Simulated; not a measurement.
## SF₆ on several surfaces: where does it stick?

Plane-wave DFT, PBE+D3(BJ), scalar-relativistic PAW potentials, cutoff 420 eV, no spin-orbit coupling; no spin polarisation. One SF₆ on the relaxed slab of each surface, relaxed from 2 to 3 starts; the lowest end is kept. E_ads counts from the clean slab and the free molecule, negative is bound, no zero-point or thermal terms.

| surface | area per molecule (Å²) | slab thickness (Å) |
| --- | --- | --- |
| W (Im-3m)(100), top plane W | 40 | 4.7 |
| Nb (Im-3m)(110), top plane Nb | 30 | 4.6 |
| Al (Fm-3m)(111), top plane Al | 27 | 4.6 |

Problem. Order the surfaces by binding, and say what becomes of the molecule.

Solution.
| surface | E_ads (eV) | ends as | lowest atom over the slab (Å) |
| --- | --- | --- | --- |
| Nb (Im-3m)(110), top plane Nb | -7.31 | F + F + F + SF₃ | 1.32 |
| W (Im-3m)(100), top plane W | -6.42 | F + F + F + SF₃ | 1.56 |
| Al (Fm-3m)(111), top plane Al | -0.26 | one piece | 3.40 |

Problem. What does that mean for selective growth or etching at 500 K?

Solution. Where it stays in one piece the residence time is τ = 10⁻¹³ s × exp(−E_ads/k_BT): Al (Fm-3m)(111), top plane Al 10^-10 s. Where it came apart without a barrier in the relaxation, the energy is that of a reaction, and the way back is recombination. The spread of 7.05 eV between the strongest and the weakest surface is 164 k_BT, which favours Nb (Im-3m)(110), top plane Nb. Selectivity in a process also hangs on barriers, coverage, defects and the groups that really cover the surface; few starts were tried, so lower ends can exist.

Spin-orbit coupling, left out, matters for the members with heavy elements. Spin was left out for W (Im-3m)(100), top plane W, Nb (Im-3m)(110), top plane Nb, Al (Fm-3m)(111), top plane Al, where a magnetic state may lie lower. Slabs are thin, meshes coarse (errors of a tenth or two of an eV), and their faces ideal or simply closed, not reconstructed as in a reactor.

Cost: about 320 core-minutes for the runs cited, on Intel Xeon 6975P-C (Granite Rapids), Arm Neoverse V2, Arm Neoverse V1 (shared hosts).